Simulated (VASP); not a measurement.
# MgSe: RPA pressure from two volumes

MgSe, Fm-3m (no. 225), 2 atoms in the cell. PBE, RPA total energies; PAW potentials Se_GW, Mg_GW (PBE set).

k mesh of the exchange step: 10 × 10 × 10; Volumes (share of the given one): 0.97, 1.03; Procedure: DFT and exact exchange, then all-in-one ACFDT.

## Input

INCAR.step1:
```
ISMEAR   = 0              # smearing method
SIGMA    = 0.05           # smearing width, eV
EDIFF    = 1E-8           # SCF threshold, eV
PREC     = Accurate       # precision mode
LASPH    = T              # aspherical terms in the spheres
LREAL    = F              # projectors in reciprocal space
LCHARG   = F              # write CHGCAR
ENCUT    = 300            # plane-wave cutoff, eV
GGA      = PE             # functional
LWAVE    = T              # write WAVECAR
ALGO     = Normal         # electronic algorithm
KPAR     = 4             
```

INCAR.step2, as INCAR.step1 but for:
```
- LWAVE = T
- ALGO = Normal
+ ALGO = Eigenval
+ NELM = 1
+ LWAVE = F
+ PRECFOCK = Normal
+ LHFCALC = T
+ AEXX = 1.0
+ ALDAC = 0.0
+ AGGAC = 0.0
+ HFRCUT = -1
```

INCAR.step3:
```
ISMEAR   = 0              # smearing method
SIGMA    = 0.05           # smearing width, eV
EDIFF    = 1E-8           # SCF threshold, eV
PREC     = Accurate       # precision mode
LASPH    = T              # aspherical terms in the spheres
LREAL    = F              # projectors in reciprocal space
LCHARG   = F              # write CHGCAR
ENCUT    = 300            # plane-wave cutoff, eV
GGA      = PE             # functional
ALGO     = ACFDT          # electronic algorithm
NOMEGA   = 16             # frequency points
LWAVE    = F              # write WAVECAR
PRECFOCK = Normal       
ESF_SPLINES= T             
```

KPOINTS.step1:
```
Automatic mesh
0
Gamma
  10 10 10
  0 0 0
```

KPOINTS.step3:
```
Automatic mesh
0
Gamma
  5 5 5
  0 0 0
```

POSCAR.step1:
```
MgSe
1.0
    0.0000000000      2.6979678146      2.6979678146
    2.6979678146      0.0000000000      2.6979678146
    2.6979678146      2.6979678146      0.0000000000
Se Mg
1 1
Direct
    0.5000000000      0.5000000000      0.5000000000
    0.0000000000      0.0000000000      0.0000000000
```

POSCAR.step4:
```
MgSe
1.0
    0.0000000000      2.7524869036      2.7524869036
    2.7524869036      0.0000000000      2.7524869036
    2.7524869036      2.7524869036      0.0000000000
Se Mg
1 1
Direct
    0.5000000000      0.5000000000      0.5000000000
    0.0000000000      0.0000000000      0.0000000000
```

Commands (each step's output is kept before the next begins):
```
cat potpaw_PBE.64/Se_GW/POTCAR potpaw_PBE.64/Mg_GW/POTCAR > POTCAR
cp INCAR.step1 INCAR
cp KPOINTS.step1 KPOINTS
cp POSCAR.step1 POSCAR
mpirun -np 4 vasp_std > vasp.out
cp INCAR.step2 INCAR
mpirun -np 4 vasp_std > vasp.out
rm WAVECAR CHG
cp INCAR.step3 INCAR
cp KPOINTS.step3 KPOINTS
mpirun -np 4 vasp_std > vasp.out
rm WAVECAR CHG
cp INCAR.step1 INCAR
cp KPOINTS.step1 KPOINTS
cp POSCAR.step4 POSCAR
mpirun -np 4 vasp_std > vasp.out
cp INCAR.step2 INCAR
mpirun -np 4 vasp_std > vasp.out
rm WAVECAR CHG
cp INCAR.step3 INCAR
cp KPOINTS.step3 KPOINTS
mpirun -np 4 vasp_std > vasp.out
```

## Result

- RPA pressure (GPa): 0.8
- Volumes (Å³/atom): 19.639, 20.853
- Energy, smaller less larger volume (meV/atom): 5.9
- Pressure with exact exchange and no correlation (GPa): 3.4
- Pressure from correlation alone (GPa): -2.6
- Pressure in PBE (GPa): 1.9

The pressure is the energy difference between the two volumes (0.97 and 1.03 of the given one) over their difference.

VASP 6.6.1 took 818 s on 4 cores (AMD EPYC 7R13 (Zen 3)), a shared host.
